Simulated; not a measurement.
# BeCo: which magnetic state does the SCF reach?, part 2 of 2

Wanted: the lowest electronic state of BeCo in this cell. One SCF may end in a higher state, so several starts are tried. System: BeCo, its deposited structure (space group Pm-3m, primitive cell doubled); the cell holds 4 atoms. Source: COD entry 9008806; the sample's temperature and pressure aren't taken into account.

DFT PBE, PAW, plane waves, scalar-relativistic. The steps go on from the part before.

## (6) Parallel moments scaled by 0.2, plain SCF

Contents of input.yaml:

```yaml
crystal:
  lattice:
    - [-2.606, 0.0, -2.606]
    - [0.0, -2.606, 0.0]
    - [-2.606, 0.0, 2.606]
  atoms:
    - { symbol: Be, position: [0.0, 0.0, 0.0] }
    - { symbol: Be, position: [0.5, 0.0, 0.5] }
    - { symbol: Co, position: [0.0, 0.5, 0.5], spin: 0.6 }
    - { symbol: Co, position: [0.5, 0.5, 0.0], spin: 0.6 }
magnetization:
  spin_polarized: true
hamiltonian:
  xc: pbe
  pseudopotentials: { kind: paw }
basis:
  ecutwfc: 420
kpoints:
  mp_grid: { grid: [7, 9, 7] }
scf:
  occupations: { method: fermi_dirac, width: 0.1 }
  lower_state_search: "off"
output:
  forces: true
  stress: true
```

Log, shortened:

```text
[... 11 lines as in an earlier run ...]
Bands: 24, of which v1, the nominal top of the filled ones, is band 19 counted from 1 (18 counted from 0)
[... 10 lines as in an earlier run ...]
Starting moments: Σ|m| = 1.2 μB on 2 of 4 sites
[... 2 lines as in an earlier run ...]
[...]
SCF iter   1: F=—  HF=-10439.222669 eV  |F-HF|=—  |Δ(HF+E_count)|=         —  Δρ=3.69e-2 (↑3.69e-2 ↓2.70e-2)  dr2=7.04e-1  dr2_m=1.93e-2  M=0.911 μB ∫|m|=1.004 μB  β_m=0.30  ethr=1.83e-3  ⟨swp⟩=1.0  Hψ=12157  notcnv=0
[...]
[... 1 line as in an earlier run ...]
[...]
spin-set hold released at iteration 7 (site moments contracting): the magnetisation degrees of freedom join the quasi-Newton model from the next iteration; the mixer history was flushed
[...]
SCF iter  15: F=-10439.080854 eV  HF=-10439.080854 eV  |F-HF|=1.09e-9  |Δ(HF+E_count)|=   6.39e-9  Δρ=2.54e-6 (↑2.54e-6 ↓1.88e-6)  dr2=1.81e-10  dr2_m=1.37e-9  M=0.702 μB ∫|m|=0.815 μB  ethr=6.25e-11  ⟨swp⟩=1.8  Hψ=7511  notcnv=0
[...]
SCF converged after 15 iterations
Magnetization: 0.7024 μB (19.3512 up, 18.6488 down)
Absolute magnetization: 0.8149 μB (∫|ρ↑−ρ↓|, with the PAW one-centre terms)
Spin contamination: 0.0063 ħ² per cell (⟨S²⟩ above its minimum at these occupations)
Per-site moments (μB) at R_I (Å): [(-0.017157478132298763, 0.9309556584331771), (-0.01715747813229883, 0.9309556584331771), (0.3708955753145317, 0.9309556584331771), (0.37089557531453204, 0.9309556584331771)]
Free energy (F): -10439.080854 eV
[...]
E sigma→0 (E₀):  -10439.015916 eV
Entropy (-TS):   -0.129877 eV (-32.469 meV/atom)
Fermi energy:    14.431885 eV
[... 26 lines left out: energy terms, forces, stress ...]
```

It took 4.5 s on 2 threads of an Arm CPU, shared host; peak memory 0.34 GiB.

This is the state of step 2 again (ferromagnetic), after 15 iterations.

## (7) Moments ++ scaled by 0.5, plain SCF

Edit input.yaml of step 6 so:

```diff
@@ -8,4 +8,4 @@
     - { symbol: Be, position: [0.5, 0.0, 0.5] }
-    - { symbol: Co, position: [0.0, 0.5, 0.5], spin: 0.6 }
-    - { symbol: Co, position: [0.5, 0.5, 0.0], spin: 0.6 }
+    - { symbol: Co, position: [0.0, 0.5, 0.5], spin: 1.5 }
+    - { symbol: Co, position: [0.5, 0.5, 0.0], spin: 1.5 }
 magnetization:
```

Log, shortened:

```text
[... 11 lines as in an earlier run ...]
Bands: 25, of which v1, the nominal top of the filled ones, is band 19 counted from 1 (18 counted from 0)
[... 10 lines as in an earlier run ...]
Starting moments: Σ|m| = 3 μB on 2 of 4 sites
[... 2 lines as in an earlier run ...]
[...]
SCF iter   1: F=—  HF=-10438.967699 eV  |F-HF|=—  |Δ(HF+E_count)|=         —  Δρ=8.16e-2 (↑8.16e-2 ↓2.95e-2)  dr2=7.91e-1  dr2_m=8.95e-1  M=1.579 μB ∫|m|=1.886 μB  β_m=0.30  ethr=2.06e-3  ⟨swp⟩=1.0  Hψ=12862  notcnv=0
[...]
[... 1 line as in an earlier run ...]
[...]
spin-set hold released at iteration 7 (site moments contracting): the magnetisation degrees of freedom join the quasi-Newton model from the next iteration; the mixer history was flushed
[...]
SCF iter  17: F=-10439.080854 eV  HF=-10439.080854 eV  |F-HF|=4.73e-11  |Δ(HF+E_count)|=   7.97e-9  Δρ=1.70e-6 (↑7.09e-7 ↓1.70e-6)  dr2=2.31e-10  dr2_m=4.54e-10  M=0.702 μB ∫|m|=0.815 μB  ethr=3.64e-11  ⟨swp⟩=2.0  Hψ=7249  notcnv=0
[...]
SCF converged after 17 iterations
Magnetization: 0.7024 μB (19.3512 up, 18.6488 down)
Absolute magnetization: 0.8150 μB (∫|ρ↑−ρ↓|, with the PAW one-centre terms)
Spin contamination: 0.0063 ħ² per cell (⟨S²⟩ above its minimum at these occupations)
Per-site moments (μB) at R_I (Å): [(-0.017161306714877162, 0.9309556584331771), (-0.017161306714877075, 0.9309556584331771), (0.3709200868608873, 0.9309556584331771), (0.3709200868608873, 0.9309556584331771)]
Free energy (F): -10439.080854 eV
[...]
E sigma→0 (E₀):  -10439.015916 eV
Entropy (-TS):   -0.129876 eV (-32.469 meV/atom)
Fermi energy:    14.431902 eV
[... 26 lines left out: energy terms, forces, stress ...]
```

Run time: 5.5 s. Hardware: 2 threads of an Arm CPU, shared host; peak memory 0.34 GiB.

The run ends in the same state as step 2 (ferromagnetic); it took 17 iterations.

## (8) A moment on one site alone, plain SCF

Edit input.yaml of step 7 so:

```diff
@@ -8,4 +8,4 @@
     - { symbol: Be, position: [0.5, 0.0, 0.5] }
-    - { symbol: Co, position: [0.0, 0.5, 0.5], spin: 1.5 }
-    - { symbol: Co, position: [0.5, 0.5, 0.0], spin: 1.5 }
+    - { symbol: Co, position: [0.0, 0.5, 0.5] }
+    - { symbol: Co, position: [0.5, 0.5, 0.0], spin: 3.0 }
 magnetization:
```

Log, shortened:

```text
[... 14 lines as in an earlier run ...]
Magnetic group: BNS 123.339 (UNI 999), of the structure as read, at distance tolerance 3.3e-5 Å
[... 7 lines as in an earlier run ...]
Starting moments: Σ|m| = 3 μB on 1 of 4 sites
[... 2 lines as in an earlier run ...]
SCF iter   1: F=—  HF=-10438.807034 eV  |F-HF|=—  |Δ(HF+E_count)|=         —  Δρ=1.27e-1 (↑1.27e-1 ↓2.69e-2)  dr2=4.83e0  dr2_m=1.47e0  M=1.686 μB ∫|m|=2.171 μB  β_m=0.30  ethr=3.10e-3  ⟨swp⟩=5.2  Hψ=9585  notcnv=0
[...]
[... 1 line as in an earlier run ...]
[...]
spin-set hold released at iteration 8 (the charge has settled, or the pull on large starting moments outlasts its swing): the magnetisation degrees of freedom join the quasi-Newton model from the next iteration; the mixer history was flushed
[...]
SCF iter  23: F=-10439.080854 eV  HF=-10439.080854 eV  |F-HF|=1.59e-8  |Δ(HF+E_count)|=   7.66e-9  Δρ=4.78e-6 (↑4.42e-6 ↓4.78e-6)  dr2=1.67e-8  dr2_m=6.32e-10  M=0.702 μB ∫|m|=0.815 μB  ethr=2.25e-10  ⟨swp⟩=2.0  Hψ=7342  notcnv=0
[...]
SCF converged after 23 iterations
Magnetization: 0.7025 μB (19.3512 up, 18.6488 down)
Absolute magnetization: 0.8150 μB (∫|ρ↑−ρ↓|, with the PAW one-centre terms)
Spin contamination: 0.0063 ħ² per cell (⟨S²⟩ above its minimum at these occupations)
Per-site moments (μB) at R_I (Å): [(-0.01716425102281603, 0.9309556584331771), (-0.017164251022816056, 0.9309556584331771), (0.3709038922272751, 0.9309556584331771), (0.3709774598007445, 0.9309556584331771)]
Free energy (F): -10439.080854 eV
[...]
E sigma→0 (E₀):  -10439.015917 eV
Entropy (-TS):   -0.129875 eV (-32.469 meV/atom)
Fermi energy:    14.431948 eV
[... 26 lines left out: energy terms, forces, stress ...]
```

It took 6.3 s on 2 threads of an Arm CPU, shared host; peak memory 0.35 GiB.

This is the state of step 2 again (ferromagnetic), after 23 iterations.

## (9) Parallel moments, Broyden mixing, no switch to direct minimisation

Edit input.yaml of step 8 so:

```diff
@@ -8,3 +8,3 @@
     - { symbol: Be, position: [0.5, 0.0, 0.5] }
-    - { symbol: Co, position: [0.0, 0.5, 0.5] }
+    - { symbol: Co, position: [0.0, 0.5, 0.5], spin: 3.0 }
     - { symbol: Co, position: [0.5, 0.5, 0.0], spin: 3.0 }
@@ -22,2 +22,4 @@
   lower_state_search: "off"
+  algorithm: density_mixing
+  mixing: { algorithm: broyden, beta: 0.3 }
 output:
```

Log, shortened:

```text
[... 22 lines as in an earlier run ...]
Starting moments: Σ|m| = 6 μB on 2 of 4 sites
[... 2 lines as in an earlier run ...]
SCF iter   1: F=—  HF=-10437.864622 eV  |F-HF|=—  |Δ(HF+E_count)|=         —  Δρ=1.56e-1 (↑1.56e-1 ↓8.43e-2)  dr2=1.41e0  dr2_m=4.62e0  M=3.105 μB ∫|m|=3.632 μB  β_m=0.62  ethr=3.10e-3  ⟨swp⟩=5.5  Hψ=11076  notcnv=0
[...]
[... 2 lines as in an earlier run ...]
[...]
SCF iter  20: F=-10439.080854 eV  HF=-10439.080854 eV  |F-HF|=4.58e-9  |Δ(HF+E_count)|=   1.03e-8  Δρ=9.61e-7 (↑8.43e-7 ↓9.61e-7)  dr2=3.04e-10  dr2_m=8.50e-12  M=0.703 μB ∫|m|=0.815 μB  ethr=1.19e-12  ⟨swp⟩=1.0  Hψ=7645  notcnv=0
[...]
this state was not tested for a lower state beside it, because the mixer in use, unlike msr1, does not test its closes by its own steps (another_mixer; see scf.mixing.algorithm and scf.lower_state_search)
SCF converged after 20 iterations
Magnetization: 0.7026 μB (19.3513 up, 18.6487 down)
Absolute magnetization: 0.8152 μB (∫|ρ↑−ρ↓|, with the PAW one-centre terms)
Spin contamination: 0.0063 ħ² per cell (⟨S²⟩ above its minimum at these occupations)
Per-site moments (μB) at R_I (Å): [(-0.017167542604418724, 0.9309556584331771), (-0.017167542604418638, 0.9309556584331771), (0.37102092538050957, 0.9309556584331771), (0.3710209253805095, 0.9309556584331771)]
Free energy (F): -10439.080854 eV
[...]
E sigma→0 (E₀):  -10439.015921 eV
Entropy (-TS):   -0.129868 eV (-32.467 meV/atom)
Fermi energy:    14.431933 eV
[... 26 lines left out: energy terms, forces, stress ...]
```

Run time: 6.6 s. Hardware: 2 threads of an Arm CPU, shared host; peak memory 0.34 GiB.

The run ends in the same state as step 2 (ferromagnetic); it took 20 iterations.

## (10) The runs side by side

| step | iterations | state | moments of Co3 Co4 (μB) | total (μB) | gap (eV) | pressure (GPa) | above lowest (meV/atom) |
| --- | --- | --- | --- | --- | --- | --- | --- |
| 2 | 12 | 1 | 0.37 0.37 | 0.70 | none | -2.7 | 0.0 |
| 3 | 20 | 2 | 0.00 0.00 | 0.00 | none | -3.0 | 1.7 |
| 4 | 6 | 2 | 0.00 0.00 | 0.00 | none | -3.0 | 1.7 |
| 5 | 13 | 1 | 0.37 0.37 | 0.70 | none | -2.7 | 0.0 |
| 6 | 15 | 1 | 0.37 0.37 | 0.70 | none | -2.7 | 0.0 |
| 7 | 17 | 1 | 0.37 0.37 | 0.70 | none | -2.7 | 0.0 |
| 8 | 23 | 1 | 0.37 0.37 | 0.70 | none | -2.7 | 0.0 |
| 9 | 20 | 1 | 0.37 0.37 | 0.70 | none | -2.7 | 0.0 |

States are numbered from the lowest. Starts by step: 2 parallel moments, plain SCF; 3 opposed moments +-, plain SCF; 4 no spin polarisation; 5 spin on, no moments given (the program may seed its own), plain SCF; 6 parallel moments scaled by 0.2, plain SCF; 7 moments ++ scaled by 0.5, plain SCF; 8 a moment on one site alone, plain SCF; 9 parallel moments, Broyden mixing, no switch to direct minimisation.

The 8 runs of this session took 38 s in all, from 1.2 s to 6.6 s each.

Decimal logarithm of the largest residual (eV) by iteration, counted through all cycles of a run (7 of the 8 runs):

| iteration | step 2 | step 3 | step 4 | step 5 | step 6 | step 7 | step 8 |
| --- | --- | --- | --- | --- | --- | --- | --- |
| 1 | 0.7 | 0.6 | -2.8 | 1.1 | -0.2 | 0.0 | 0.7 |
| 2 | 0.6 | 0.6 | -3.5 | 0.2 | -1.7 | -0.2 | 1.1 |
| 3 | 0.3 | 0.1 | -5.1 | 0.1 | -2.0 | -0.4 | 0.3 |
| 4 | -0.4 | -0.4 | -5.7 | -0.2 | -1.9 | -0.5 | 0.4 |
| 5 | -1.4 | -0.4 | -6.9 | -0.7 | -2.2 | -0.7 | 0.4 |
| 7 | -3.3 | -1.2 | - | -2.3 | -2.5 | -1.0 | 0.1 |
| 9 | -5.3 | -3.3 | - | -4.5 | -2.6 | -1.5 | 0.0 |
| 11 | -7.2 | -4.0 | - | -7.5 | -3.2 | -2.9 | -0.4 |
| 13 | - | -4.7 | - | -10.4 | -6.2 | -4.5 | -2.2 |
| 15 | - | -5.0 | - | - | -8.9 | -6.7 | -2.7 |
| 17 | - | -6.5 | - | - | - | -9.3 | -3.2 |
| 19 | - | -8.2 | - | - | - | - | -3.6 |
| 21 | - | - | - | - | - | - | -5.7 |
| 23 | - | - | - | - | - | - | -7.8 |

## (11) Outcome

This closing draws on all 2 parts.

| quantity | value |
| --- | --- |
| distinct states | 2 from 8 converged runs |
| lowest state from plain starts | ferromagnetic |
| its moments | Co3 0.37, Co4 0.37 μB |
| total moment | 0.70 μB per cell |
| gap on the k-mesh | none |
| pressure | -2.7 GPa |
| largest force | 0.000 eV/Å |
| next state | non-magnetic, 1.7 meV/atom higher |

8 runs converged, to 2 different states. Switching spin polarisation off costs 1.7 meV/atom in free energy, smearing entropy included. The search isn't exhaustive: larger magnetic cells and non-collinear orders weren't tried.
